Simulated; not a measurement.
This script for a convergence test of the k-point mesh of Cs, space group Im-3m with the program through its Python package holds a mistake.

The script, `kconv.py`:
```python
# -*- coding: utf-8 -*-
"""k-point test for Cs."""

import dft as az
import matplotlib.pyplot as plt
from pymatgen.core import Lattice, Structure
from pymatgen.io.ase import AseAtomsAdaptor

FUNCTIONAL = "r2scan"
OCCUPATIONS = "fermi_dirac"
WIDTH_EV = 1.0
MAX_SCF = 55

pmg_structure = Structure(
    Lattice([[-3.0335, 3.0335, 3.0335], [3.0335, -3.0335, 3.0335], [3.0335, 3.0335, -3.0335]]),
    ["Cs"],
    [
        [0.0, 0.0, 0.0],
    ],
)
system = az.Crystal.from_ase(AseAtomsAdaptor.get_atoms(pmg_structure))

calc = (
    system.calculation()
    .functional(FUNCTIONAL)
    .basis(37 * az.Ry)
    .occupations(OCCUPATIONS, width=WIDTH_EV)  # the run then minimises F = E - TS
    .scf(max_iterations=MAX_SCF)
)

rows = []
for value in [(2, 2, 2), (3, 3, 3), (4, 4, 4), (5, 5, 5), (7, 7, 7)]:
    r = calc.kpoints(mesh=value).run(threads=1).report
    rows.append((value, r["free_energy_ev"] / len(r["lattice"]["sites"]), r["n_iterations"], r["n_kpoints"]))

print("        mesh   F/atom (eV)    iterations      k-points")
for row in rows:
    print(f"{str(row[0]):>12s}  {row[1]:12.5f}  {row[2]:12d}  {row[3]:12d}")

# differences from the last row
for row in rows[:-1]:
    shift = 1000 * (row[1] - rows[-1][1])
    print(f"{row[0]}: {shift:+.2f} meV/atom" + ("  (within 5 meV)" if abs(shift) < 5 else ""))
plt.figure(figsize=(4.5, 3))
plt.plot([str(row[0]) for row in rows], [1000 * (row[1] - rows[-1][1]) for row in rows], "o-")
plt.xlabel("mesh")
plt.ylabel("F - F(last) (meV/atom)")
plt.tight_layout()
plt.savefig("kconv.png", dpi=100)
```

```console
$ python kconv.py
        mesh   F/atom (eV)    iterations      k-points
   (2, 2, 2)   -5687.51261             7             3
   (3, 3, 3)   -5687.48024             7             4
   (4, 4, 4)   -5687.48025             7             8
   (5, 5, 5)   -5687.48027             7            10
   (7, 7, 7)   -5687.48027             7            20
(2, 2, 2): -32.34 meV/atom
(3, 3, 3): +0.04 meV/atom  (within 5 meV)
(4, 4, 4): +0.02 meV/atom  (within 5 meV)
(5, 5, 5): +0.00 meV/atom  (within 5 meV)
```

No error stopped it. What is wrong with the input all the same?

The fault: the smearing width is far too large. Mended:

```diff
--- before
+++ after
@@ -9,4 +9,3 @@
 FUNCTIONAL = "r2scan"
-OCCUPATIONS = "fermi_dirac"
-WIDTH_EV = 1.0
+OCCUPATIONS = "Fermi-Dirac"
 MAX_SCF = 55
@@ -26,3 +25,3 @@
     .basis(37 * az.Ry)
-    .occupations(OCCUPATIONS, width=WIDTH_EV)  # the run then minimises F = E - TS
+    .occupations(OCCUPATIONS)  # the run then minimises F = E - TS
     .scf(max_iterations=MAX_SCF)
```

After the fix:

```console
$ python kconv.py
        mesh   F/atom (eV)    iterations      k-points
   (2, 2, 2)   -5685.79641             6             3
   (3, 3, 3)   -5686.00565             6             4
   (4, 4, 4)   -5685.90837             6             8
   (5, 5, 5)   -5685.94389             6            10
   (7, 7, 7)   -5685.93872             6            20
(2, 2, 2): +142.32 meV/atom
(3, 3, 3): -66.92 meV/atom
(4, 4, 4): +30.36 meV/atom
(5, 5, 5): -5.16 meV/atom
```

Shifts are counted from the finest mesh, which is itself no proven limit. Finished in 9.7 s on 1 thread of Arm Neoverse V2, on a shared host, peak memory 0.65 GiB.
